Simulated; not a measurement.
**How much do the gradients of LiBH4 depend on the method?**

Cell: a structure deposited in the COD whose atoms were relaxed with PBE, the cell held.

Space group Ama2 (No. 40); a = 6.4494, b = 5.3070, c = 5.2919 Å.

| site | Wyckoff | site symmetry | x | y | z |
| --- | --- | --- | --- | --- | --- |
| Li | 4a | ..2 | 0.0000 | 0.0000 | 0.9983 |
| B | 4b | m.. | 0.2500 | 0.2335 | 0.2509 |
| H5 | 4b | m.. | 0.2500 | 0.2791 | 0.4747 |
| H7 | 8c | 1 | 0.0966 | 0.8229 | 0.6485 |
| H11 | 4b | m.. | 0.2500 | 0.0055 | 0.2452 |

One atom of each set is listed; the run and its k-mesh use a cell of 12 atoms with edges of 6.45, 3.75, 3.75 Å.

First run. The numbers come from a DFT calculation (PBE, plane waves and PAW, scalar-relativistic, 420 eV cutoff, Γ-centred 5×7×7 k-points, Fermi–Dirac smearing 0.02 eV).

| site | V_zz (10²¹ V/m²) | η |
| --- | --- | --- |
| Li | -0.035 | 0.16 |
| B | 0.25 | 0.71 |
| H5 | 1.83 | 0.12 |
| H7 | 1.70 | 0.14 |
| H11 | 1.82 | 0.07 |

Second run. The same atoms and settings, except that the functional is r2SCAN and the cutoff is 500 eV.

(1) What does the second run give?

Answers

(1) 

```json
{"site": "Li", "V_zz": "-0.030", "η": "0.12", "change of V_zz": "0.00"}
{"site": "B", "V_zz": "0.25", "η": "0.57", "change of V_zz": "0.00"}
{"site": "H5", "V_zz": "1.82", "η": "0.12", "change of V_zz": "-0.01"}
{"site": "H7", "V_zz": "1.69", "η": "0.15", "change of V_zz": "-0.01"}
{"site": "H11", "V_zz": "1.81", "η": "0.07", "change of V_zz": "-0.01"}
```

No V_zz moves by more than 0.01.

The lattice is static: at room temperature BH₄ may turn and average the couplings of its hydrogen.

Time and hardware: of two timed runs behind this (inputs of 12 atoms), the shorter needed 24 s of wall time and the longer 25 s, on one thread of Intel Xeon Platinum 8259CL (Skylake/Cascade Lake). Launch command: `dft run input.yaml --threads 1 --pin off --max-ram 2560MiB --backend cpu --events-out ev --progress --plain --runs-dir out`. The hosts were shared, and the program was a development build.
